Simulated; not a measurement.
Crystal: LaGe3Rh.

```
La Rh Ge
1.0
    -2.21609    2.21609    5.05065
     2.21609   -2.21609    5.05065
     2.21609    2.21609   -5.05065
La Rh Ge
1 1 3
Direct
  0.57868 0.57868 0.00000
  0.23888 0.23888 0.00000
  0.00038 0.00038 0.00000
  0.84193 0.34193 0.50000
  0.34193 0.84193 0.50000
```

The cell is a database's computed one.

* Program: an electronic-structure code
* Task: relaxation of cell and atoms
* Functional: revPBE
* Dispersion: D4
* Potentials or basis: built-in PAW
* Cutoff: 420 eV (not typed: the program's choice for these potentials)
* k mesh: 9 × 9 × 9
* Occupations: fermi-dirac, width 0.05 eV
* Spin: no spin polarisation

At the start: volume 19.84 Å³/atom.

Task: How do energy, volume and symmetry change on relaxing?

Result: It ends after 6 steps and the volume is 19.46 Å³/atom (-1.9 %); space group I4mm (No. 107, to 0.05 Å).

Step by step:
```tsv
step	energy change (eV)	largest force (eV/Å)	volume (Å³)
1	0.0000	0.1038	99.22
2	-0.0120	0.0287	96.53
3	-0.0140	0.0213	97.33
4	-0.0140	0.0102	97.31
5	-0.0140	0.0027	97.32
6	-0.0135	0.0026	97.32
```

Final structure:
```yaml
crystal:
  lattice:
    - [-2.19933, 2.19933, 5.02971]
    - [2.19933, -2.19933, 5.02971]
    - [2.19933, 2.19933, -5.02971]
  atoms:
    - { symbol: La, position: [0.58080, 0.58080, 0.00000] }
    - { symbol: Rh, position: [0.23712, 0.23712, 0.00000] }
    - { symbol: Ge, position: [0.99888, 0.99888, 0.00000] }
    - { symbol: Ge, position: [0.84250, 0.34250, 0.50000] }
    - { symbol: Ge, position: [0.34250, 0.84250, 0.50000] }
```

Caveat: the plane-wave basis is chosen anew once the cell has moved, so the energies of steps on either side of that aren't comparable; the PAW data sets come from PBE, with cores solved anew for the run's functional, which leaves a small shift of forces and pressure.

Run time: the revPBE+D4 cell relaxation behind this (5 atoms in its input) took 41 s of wall time on 2 threads of Intel Xeon 6975P-C (Granite Rapids), with a peak memory of 0.62 GiB. Command: `dft run input.yaml --threads 2 --pin off --max-ram 5632MiB --backend cpu --events-out ev --progress --plain --runs-dir out`. The host was shared with other jobs. The program was a development build.
